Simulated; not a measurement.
Sensitivity of the gradients in SrLi2Nb2O7 to the input

This input was run with an electronic-structure code:

```yaml
crystal:
  lattice:
    - [9.167667, -2.838299, 0.0]
    - [9.167667, 2.838299, 0.0]
    - [0.0, 0.0, 5.665583]
  atoms:
    - { symbol: Li, position: [0.738416, 0.738416, 0.5] }
    - { symbol: Li, position: [0.261584, 0.261584, 0.5] }
    - { symbol: Li, position: [0.261584, 0.261584, 0.0] }
    - { symbol: Li, position: [0.738416, 0.738416, 0.0] }
    - { symbol: Sr, position: [0.255062, 0.744938, 0.75] }
    - { symbol: Sr, position: [0.744938, 0.255062, 0.25] }
    - { symbol: Nb, position: [0.130788, 0.638437, 0.25] }
    - { symbol: Nb, position: [0.638437, 0.130788, 0.75] }
    - { symbol: Nb, position: [0.869212, 0.361563, 0.75] }
    - { symbol: Nb, position: [0.361563, 0.869212, 0.25] }
    - { symbol: O, position: [0.383688, 0.383688, 0.5] }
    - { symbol: O, position: [0.094802, 0.094802, 0.0] }
    - { symbol: O, position: [0.616312, 0.616312, 0.0] }
    - { symbol: O, position: [0.999298, 0.437164, 0.75] }
    - { symbol: O, position: [0.296984, 0.703016, 0.25] }
    - { symbol: O, position: [0.094802, 0.094802, 0.5] }
    - { symbol: O, position: [0.383688, 0.383688, 0.0] }
    - { symbol: O, position: [0.437164, 0.999298, 0.25] }
    - { symbol: O, position: [0.703016, 0.296984, 0.75] }
    - { symbol: O, position: [0.562836, 0.000702, 0.75] }
    - { symbol: O, position: [0.616312, 0.616312, 0.5] }
    - { symbol: O, position: [0.000702, 0.562836, 0.25] }
    - { symbol: O, position: [0.905198, 0.905198, 0.5] }
    - { symbol: O, position: [0.905198, 0.905198, 0.0] }
kpoints:
  mp_grid: { grid: [3, 3, 3] }
scf:
  occupations: { method: fermi_dirac, width: 0.02 }
hamiltonian:
  xc: pbesol
  pseudopotentials: { kind: paw }
output:
  forces: true
  stress: true
  populations: true
  efg:
    quadrupole_moments_barn: { Li: -0.0401, Sr: 0.305, Nb: -0.32, O: -0.02558 }
    contact_densities: true
```

It converged. Of its output the block on the nuclei alone is shown, without the SCF iterations, energies, forces and stress (one atom of each set):

```
--- PAW observables at the nuclei: V_zz in 10²¹ V/m², potentials from the cell's mean, atoms counted from 1 ---
  atom   1  Li V_zz =    +0.111059   η = 0.6221   by run symmetry: allowed   C_q = -0.1077 MHz
            electrostatic potential = -171.212566 V   contact ρ = 92.909595 e/Å³
  atom   5  Sr V_zz =    -2.805465   η = 0.6025   by run symmetry: allowed   C_q = -20.6899 MHz
            electrostatic potential = -5509.815068 V   contact ρ = 400378.586682 e/Å³
  atom   7  Nb V_zz =    -5.595722   η = 0.1287   by run symmetry: allowed   C_q = +43.2973 MHz
            electrostatic potential = -6132.287463 V   contact ρ = 540055.689369 e/Å³
  atom  11  O  V_zz =    +1.980058   η = 0.4638   by run symmetry: allowed   C_q = -1.2247 MHz
            electrostatic potential = -623.035427 V   contact ρ = 2143.617569 e/Å³
  atom  12  O  V_zz =    +2.183767   η = 0.7850   by run symmetry: allowed   C_q = -1.3507 MHz
            electrostatic potential = -623.029721 V   contact ρ = 2143.544081 e/Å³
  atom  14  O  V_zz =    -2.494626   η = 0.0023   by run symmetry: allowed   C_q = +1.5430 MHz
            electrostatic potential = -623.397499 V   contact ρ = 2144.126544 e/Å³
  atom  15  O  V_zz =    +1.568254   η = 0.7055   by run symmetry: allowed   C_q = -0.9700 MHz
            electrostatic potential = -623.656494 V   contact ρ = 2143.617809 e/Å³
```

Q: Can these gradients be trusted, and how do they compare with a run on standard settings?

A: Not as converged values. Against the standard input the change is `kpoints.mp_grid.grid`: [4, 4, 4] → [3, 3, 3]; `hamiltonian.xc`: pbe → pbesol. A site carries the number of its first atom; V_zz in 10²¹ V/m².

| site | atom | V_zz standard | η standard | V_zz here | η here |
| --- | --- | --- | --- | --- | --- |
| Li | 1 | 0.12 | 0.62 | 0.11 | 0.62 |
| Sr | 5 | -2.81 | 0.58 | -2.81 | 0.60 |
| Nb | 7 | -5.52 | 0.13 | -5.60 | 0.13 |
| O11 | 11 | 2.13 | 0.46 | 1.98 | 0.46 |
| O12 | 12 | 2.34 | 0.76 | 2.18 | 0.78 |
| O14 | 14 | -2.35 | 0.00 | -2.49 | 0.00 |
| O15 | 15 | 1.70 | 0.65 | 1.57 | 0.71 |

The largest change of V_zz is on O12, from 2.34 to 2.18. In per cent, |V_zz| changes by 0 on Sr, +1 on Nb, -8 to +6 on O (all sites that start above 0.5). Its pressure is -9 GPa, against -4 GPa in the reference run. SCF iterations: 9 and 9. In the changed run the k-mesh is coarser than the standard one, so its values aren't converged ones.

On the reference run: At this cell the principal stresses reach 5 GPa in size with PBE, which can matter for small gradients. The largest force is 0.7 eV/Å, so the atoms aren't at the calculated equilibrium and relaxing them would move these values. Without spin–orbit coupling (the program notes it for Nb and Sr) the gradients can shift by some per cent, and by up to a factor of two, as the program warns. With these PAW files V_zz is typically within 2 to 3 % of all-electron values, but misses above 10 % occur on Li.

Of two timed runs behind this (inputs of 24 atoms), the shorter took 33 s of wall time and the longer 1.7 min, on one thread of Arm Neoverse V1. Launch command: `dft run input.yaml --threads 1 --pin off --max-ram 2560MiB --backend cpu --events-out ev --progress --plain --runs-dir out`. The hosts were shared with other jobs. The program was a development build.
